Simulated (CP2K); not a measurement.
# MnO (Fm-3m) in CP2K: reference runs

Reference runs on MnO: the cell as given and a disturbed copy.

Program: CP2K 2026.2. These are calculated values, not measurements. Logs are shortened: lines on timing, memory, paths and dates and some standing lists are left out, and cuts for length are marked.

## Step 1: The crystal as given

The structure is cubic, space group Fm-3m (No. 225). Conventional cell: a = 4.448 Å, b = 4.448 Å, c = 4.448 Å, α = 90.00°, β = 90.00°, γ = 90.00°. Around Mn (site symmetry m-3m) lie 6 O at 2.22 Å. O (site symmetry m-3m) has 6 Mn at 2.22 Å as nearest neighbours.

The cell is a database's computed one.

## Step 2: Single point, PBEsol, collinear spin, ferromagnetic start

mno_scf.inp reads:

```
&GLOBAL
  PROJECT mno_scf
  RUN_TYPE ENERGY_FORCE
  PRINT_LEVEL LOW
&END GLOBAL
&FORCE_EVAL
  METHOD QS
  STRESS_TENSOR ANALYTICAL
  &DFT
    BASIS_SET_FILE_NAME BASIS_MOLOPT_UCL
    BASIS_SET_FILE_NAME BASIS_MOLOPT_UZH
    POTENTIAL_FILE_NAME GTH_POTENTIALS
    UKS T
    MULTIPLICITY 6
    &MGRID
      CUTOFF 600
      REL_CUTOFF 60
      NGRIDS 4
    &END MGRID
    &QS
      METHOD GPW
      EPS_DEFAULT 1.0E-10
    &END QS
    &KPOINTS
      SCHEME MONKHORST-PACK 10 10 10
      GAMMA_CENTERED T
      SYMMETRY T
      SYMMETRY_BACKEND SPGLIB
    &END KPOINTS
    &SCF
      SCF_GUESS ATOMIC
      EPS_SCF 1.0E-6
      MAX_SCF 150
      ADDED_MOS 13 18
      CHOLESKY OFF
      EPS_EIGVAL 1.0E-7
      &DIAGONALIZATION ON
        ALGORITHM STANDARD
      &END DIAGONALIZATION
      &MIXING ON
        METHOD PULAY_MIXING
        ALPHA 0.4
        BETA 1.5
        NBUFFER 6
      &END MIXING
      &SMEAR ON
        METHOD FERMI_DIRAC
        ELECTRONIC_TEMPERATURE [K] 580.226
      &END SMEAR
    &END SCF
    &XC
      &XC_FUNCTIONAL
        &PBE
          PARAMETRIZATION PBESOL
        &END PBE
      &END XC_FUNCTIONAL
    &END XC
    &PRINT
      &KPOINTS ON
      &END KPOINTS
      &MULLIKEN ON
      &END MULLIKEN
      &MO ON
        ENERGIES T
        OCCUPATION_NUMBERS T
        &EACH
          QS_SCF 0
        &END EACH
        ADD_LAST NUMERIC
      &END MO
      &LOWDIN ON
      &END LOWDIN
      &HIRSHFELD ON
        SHAPE_FUNCTION DENSITY
      &END HIRSHFELD
      &E_DENSITY_CUBE ON
        STRIDE 2
      &END E_DENSITY_CUBE
      &V_HARTREE_CUBE ON
        STRIDE 2
      &END V_HARTREE_CUBE
      &ELF_CUBE ON
        STRIDE 2
      &END ELF_CUBE
    &END PRINT
  &END DFT
  &SUBSYS
    &CELL
      A 3.1450804348 0.0000000000 0.0000000000
      B 1.5725402174 2.7237195535 0.0000000000
      C 1.5725402174 0.9079065178 2.5679474217
      PERIODIC XYZ
    &END CELL
    &COORD
      SCALED
      Mn  0.0000000000 0.0000000000 0.0000000000
      O   0.5000000000 0.5000000000 0.5000000000
    &END COORD
    &KIND Mn
      BASIS_SET TZVP-MOLOPT-SR-GTH-q15
      POTENTIAL GTH-PBE-q15
      MAGNETIZATION 4.0
    &END KIND
    &KIND O
      BASIS_SET TZVP-MOLOPT-PBE-GTH-q6
      POTENTIAL GTH-PBE-q6
      POTENTIAL_FILE_NAME POTENTIAL_UZH
    &END KIND
    &PRINT
      &ATOMIC_COORDINATES ON
      &END ATOMIC_COORDINATES
      &CELL ON
      &END CELL
    &END PRINT
  &END SUBSYS
  &PRINT
    &FORCES ON
    &END FORCES
    &STRESS_TENSOR ON
    &END STRESS_TENSOR
  &END PRINT
&END FORCE_EVAL
```

Potentials or basis: GTH_POTENTIALS Mn GTH-PBE-q15; POTENTIAL_UZH O GTH-PBE-q6; TZVP-MOLOPT-SR-GTH, TZVP-MOLOPT-PBE-GTH basis.

Launch:

```sh
$ OMP_NUM_THREADS=1 cp2k.psmp -i mno_scf.inp -o mno_scf.out
```

mno_scf.out:

```text

 CP2K| version string:                                       CP2K version 2026.2
 CP2K| Input file name                                               mno_scf.inp

 GLOBAL| Force Environment number                                              1
 GLOBAL| Basis set file name                                    BASIS_MOLOPT_UCL
 GLOBAL| Potential file name                                      GTH_POTENTIALS
 GLOBAL| MM Potential file name                                     MM_POTENTIAL
 GLOBAL| Coordinate file name                                      __STD_INPUT__
 GLOBAL| Method name                                                        CP2K
 GLOBAL| Project name                                                    mno_scf
 GLOBAL| Run type                                                   ENERGY_FORCE
 GLOBAL| FFT library                                                       FFTW3
[... 8 lines left out ...]
 GLOBAL| CPU model name                                                  UNKNOWN

 CELL| Volume [angstrom^3]:                                            21.997852
 CELL| Vector a [angstrom]:       3.145     0.000     0.000   |a| =     3.145080
 CELL| Vector b [angstrom]:       1.573     2.724     0.000   |b| =     3.145080
 CELL| Vector c [angstrom]:       1.573     0.908     2.568   |c| =     3.145080
 CELL| Angle (b,c), alpha [degree]:                                    60.000000
 CELL| Angle (a,c), beta  [degree]:                                    60.000000
 CELL| Angle (a,b), gamma [degree]:                                    60.000000
 CELL| Numerically orthorhombic:                                              NO
 CELL| Periodicity                                                           XYZ

 CELL_REF| Volume [angstrom^3]:                                        21.997852
 CELL_REF| Vector a [angstrom     3.145     0.000     0.000   |a| =     3.145080
 CELL_REF| Vector b [angstrom     1.573     2.724     0.000   |b| =     3.145080
 CELL_REF| Vector c [angstrom     1.573     0.908     2.568   |c| =     3.145080
 CELL_REF| Angle (b,c), alpha [degree]:                                60.000000
 CELL_REF| Angle (a,c), beta  [degree]:                                60.000000
 CELL_REF| Angle (a,b), gamma [degree]:                                60.000000
 CELL_REF| Numerically orthorhombic:                                          NO
 CELL_REF| Periodicity                                                       XYZ
[... 9 lines left out ...]
 TOTAL NUMBERS AND MAXIMUM NUMBERS

  Total number of            - Atomic kinds:                                   2
                             - Atoms:                                          2
                             - Shell sets:                                     2
                             - Shells:                                        18
                             - Primitive Cartesian functions:                 11
                             - Cartesian basis functions:                     59
                             - Spherical basis functions:                     52

  Maximum angular momentum of- Orbital basis functions:                        3
                             - Local part of the GTH pseudopotential:          2
                             - Non-local part of the GTH pseudopotential:      3

 MODULE QUICKSTEP: ATOMIC COORDINATES IN ANGSTROM

   Atom Kind Element         X             Y             Z       Z(eff)     Mass
      1    1 Mn   25      0.000000      0.000000      0.000000  15.0000  54.9380
      2    2 O     8      3.145080      1.815813      1.283974   6.0000  15.9994

 SCF PARAMETERS         Density guess:                                    ATOMIC
                        --------------------------------------------------------
                        max_scf:                                             150
                        max_scf_history:                                       0
                        max_diis:                                              4
[... 5 lines left out ...]
                        --------------------------------------------------------
                        level_shift [a.u.]:                             0.000000
                        added MOs                                        13   18
                        --------------------------------------------------------
                        Mixing method:                              PULAY_MIXING
                                                charge density mixing in g-space
                        --------------------------------------------------------
                        Smear method:                                FERMI_DIRAC
                        Electronic temperature [K]:                        580.2
                        Electronic temperature [a.u.]:                  1.84E-03
                        Accuracy threshold:                             1.00E-10
                        --------------------------------------------------------
                        No outer SCF

[... 67 lines left out ...]
 Number of occupied orbitals:                                                  8
 Number of molecular orbitals:                                                26

 Number of orbital functions:                                                 52
 Number of independent orbital functions:                                     52

 SCF WAVEFUNCTION OPTIMIZATION

  Step     Update method      Time    Convergence         Total energy    Change
  ------------------------------------------------------------------------------
     1 NoMix/Diag. 0.40E+00    7.5     1.21845928      -119.9803721939 -1.20E+02
     2 Pulay/Diag. 0.40E+00    6.6     0.06307904      -118.7305984243  1.25E+00
     3 Pulay/Diag. 0.40E+00    6.6     0.02737650      -119.6552349583 -9.25E-01
     4 Pulay/Diag. 0.40E+00    6.7     0.00989526      -120.0449995565 -3.90E-01
     5 Pulay/Diag. 0.40E+00    6.6     0.00633498      -119.9077016522  1.37E-01
     6 Pulay/Diag. 0.40E+00    6.7     0.00137928      -119.9915669558 -8.39E-02
     7 Pulay/Diag. 0.40E+00    6.6     0.00022844      -119.9842664066  7.30E-03
     8 Pulay/Diag. 0.40E+00    6.7     0.00080588      -119.9824947997  1.77E-03
     9 Pulay/Diag. 0.40E+00    6.6     0.00017813      -119.9864602441 -3.97E-03
    10 Pulay/Diag. 0.40E+00    6.6     0.00010497      -119.9835314430  2.93E-03
    11 Pulay/Diag. 0.40E+00    6.6     0.00004341      -119.9824527746  1.08E-03
    12 Pulay/Diag. 0.40E+00    6.7     0.00001354      -119.9823447252  1.08E-04
    13 Pulay/Diag. 0.40E+00    6.7     0.00000781      -119.9824504251 -1.06E-04
    14 Pulay/Diag. 0.40E+00    6.7     0.00000197      -119.9824091075  4.13E-05
    15 Pulay/Diag. 0.40E+00    6.7     0.00000392      -119.9825036395 -9.45E-05
    16 Pulay/Diag. 0.40E+00    6.7     0.00000036      -119.9825844631 -8.08E-05

  *** SCF run converged in    16 steps ***

  Electronic density on regular grids:        -20.9999999908        0.0000000092
  Core density on regular grids:               20.9999999995       -0.0000000005
  Total charge density on r-space grids:        0.0000000087
  Total charge density g-space grids:           0.0000000087

  Overlap energy of the core charge distribution:               0.00000000000000
  Self energy of the core charge distribution:               -215.43571726728550
  Core Hamiltonian energy:                                     60.05637309115219
  Hartree energy:                                              50.42196435422659
  Exchange-correlation energy:                                -15.02496016918626
  Electronic entropic energy:                                  -0.00024447261866
  Fermi energy:                                                 0.38688502499888

  Total energy:                                              -119.98258446314634
  Total energy (extrapolated to T->0):                       -119.98246222683701

 MO| ALPHA EIGENVALUES AND OCCUPATION NUMBERS FOR K POINT 1
 MO|
 MO|  Index      Eigenvalue [a.u.]        Eigenvalue [eV]             Occupation
 MO|      1              -2.709417             -73.726997               1.000000
 MO|      2              -1.457449             -39.659197               1.000000
 MO|      3              -1.455570             -39.608087               1.000000
 MO|      4              -1.455570             -39.608087               1.000000
 MO|      5              -0.324812              -8.838573               1.000000
 MO|      6               0.089324               2.430635               1.000000
[... 440 lines left out ...]
 MO|     25               1.878772              51.123981               0.000000
 MO|     26               1.955966              53.224538               0.000000
 MO| Sum:                                                               8.008231
 MO| E(Fermi):            0.386885 a.u.         10.527677 eV
 MO| Band gap:            0.175358 a.u.          4.771745 eV

 [... the levels of further k-points ...]

  Integrated spin density:                                          4.8217425787
  Integrated absolute spin density:                                 4.8217425787

 The sum of alpha and beta density is written in Cube    file format to the file:

 mno_scf-ELECTRON_DENSITY-1_0.cube

 The spin density is written in Cube    file format to the file:

 mno_scf-SPIN_DENSITY-1_0.cube

 !-----------------------------------------------------------------------------!
                     Mulliken Population Analysis

 #  Atom  Element  Kind  Atomic population (alpha,beta) Net charge  Spin moment
       1     Mn       1         9.246512     4.464146     1.289342     4.782366
       2     O        2         3.664359     3.624982    -1.289342     0.039377
 # Total charge and spin       12.910871     8.089129     0.000000     4.821743

 !-----------------------------------------------------------------------------!

 !-----------------------------------------------------------------------------!
                           Hirshfeld Charges

  #Atom  Element  Kind  Ref Charge     Population       Spin moment  Net charge
      1       Mn     1      15.000    9.621   5.137            4.484      0.242
      2       O      2       6.000    3.290   2.952            0.337     -0.242

  Total Charge                                                           -0.000
 !-----------------------------------------------------------------------------!

 LOWDIN POPULATION ANALYSIS

 #  Atom  Element  Kind  Atomic population (alpha,beta) Net charge  Spin moment
       1     Mn       1         9.971742     5.428059    -0.399801     4.543683
       2     O        2         2.939129     2.661070     0.399801     0.278059
 # Total charge and spin       12.910871     8.089129     0.000000     4.821743

               ----- ELF is computed on the real space grid -----

 ELF is written in Cube    file format to the file:

 mno_scf-ELF_S1-1_0.cube

 ELF is written in Cube    file format to the file:

 mno_scf-ELF_S2-1_0.cube

 ENERGY| Total FORCE_EVAL ( QS ) energy [hartree]           -119.982582025932345

 FORCES| Atomic forces [hartree/bohr]
 FORCES|   Atom     x               y               z               |f|
 FORCES|      1 -2.80464621E-14 -9.92596700E-15 -7.99400502E-16   2.97618531E-14
 FORCES|      2  1.14571829E-14  1.50734114E-14 -1.21349079E-14   2.24884584E-14
 FORCES| Sum    -1.65892792E-14  5.14744444E-15 -1.29343084E-14
 FORCES| Total atomic force                                       2.16563317E-14

 STRESS| Analytical stress tensor [bar]
 STRESS|                        x                   y                   z
 STRESS|      x       -5.16633052877E+04  -2.61499405413E-01  -1.85501502059E-01
 STRESS|      y       -2.61499405413E-01  -5.16630154110E+04  -9.89782983056E-02
 STRESS|      z       -1.85501502059E-01  -9.89782983056E-02  -5.16629515469E+04
 STRESS| 1/3 Trace                                            -5.16630907485E+04
 STRESS| Determinant                                          -1.37892661126E+14

 STRESS| Eigenvectors and eigenvalues of the analytical stress tensor [bar]
 STRESS|                        1                   2                   3
 STRESS| Eigenvalues  -5.16635349809E+04  -5.16628797049E+04  -5.16628575598E+04
 STRESS|      x           0.812910437333     -0.057098820686     -0.579582906538
 STRESS|      y           0.473683449930     -0.514154144545      0.715031121637
 STRESS|      z           0.338822387303      0.855795092486      0.390914504129
```

It took 2.2 min on 1 thread of Arm Neoverse V2, shared host; peak memory 0.35 GiB.

What came out:

```yaml
Free_energy: -3264.8921 eV
Pressure: -5.2 GPa
Net_moment: 4.82 μB per cell
Absolute_moment: 4.82 μB per cell
Site_moments: Mn +4.78; O +0.04 μB
Mulliken_charges: Mn +1.29; O -1.29 e
Hirshfeld_charges: Mn +0.24; O -0.24 e
```

Caveat: Mulliken charges move with the basis; the potentials were made for another functional, which shifts forces and pressure; the basis of atomic orbitals isn't converged, which shifts pressures, moduli and gaps; a cell with one magnetic atom can't hold antiferromagnetic order, which such compounds often take.

## Step 3: Single point, PBEsol, collinear spin, ferromagnetic start (atoms moved at random, drawn with an rms of 0.05 Å)

Edit mno_scf.inp of step 2 so:

```diff
@@ -17,3 +17,3 @@
       REL_CUTOFF 60
-      NGRIDS 4
+      NGRIDS 5
     &END MGRID
@@ -95,4 +95,4 @@
       SCALED
-      Mn  0.0000000000 0.0000000000 0.0000000000
-      O   0.5000000000 0.5000000000 0.5000000000
+      Mn  -0.0126510000 -0.0075210000 0.0171370000
+      O   0.5049650000 0.5119520000 0.4910400000
     &END COORD
@@ -113,2 +113,4 @@
       &END CELL
+      &SYMMETRY ON
+      &END SYMMETRY
     &END PRINT
```

Potentials or basis: GTH_POTENTIALS Mn GTH-PBE-q15; POTENTIAL_UZH O GTH-PBE-q6; TZVP-MOLOPT-SR-GTH, TZVP-MOLOPT-PBE-GTH basis.

Launch:

```sh
$ OMP_NUM_THREADS=1 cp2k.psmp -i mno_scf.inp -o mno_scf.out
```

It took 3.7 min on 1 thread of Arm Neoverse V2, shared host; peak memory 0.51 GiB.

Results (log left out):

```
Free energy       : -3264.8789 eV
Pressure          : -4.5 GPa
Largest force     : 0.297 eV/Å
Net moment        : 4.83 μB per cell
Absolute moment   : 4.83 μB per cell
Site moments      : Mn +4.79; O +0.04 μB
Mulliken charges  : Mn +1.29; O -1.29 e
Hirshfeld charges : Mn +0.24; O -0.24 e
```

Forces on the atoms (eV/Å):
```
Mn   0.153  0.103 -0.216
O   -0.173 -0.092  0.223
```

Stress tensor (GPa, compression positive):
```
-4.20  0.35 -0.45
 0.35 -4.64 -0.26
-0.45 -0.26 -4.54
```

Caveat: Mulliken charges move with the basis; the potentials were made for another functional, which shifts forces and pressure; the basis of atomic orbitals isn't converged, which shifts pressures, moduli and gaps; a cell with one magnetic atom can't hold antiferromagnetic order, which such compounds often take.
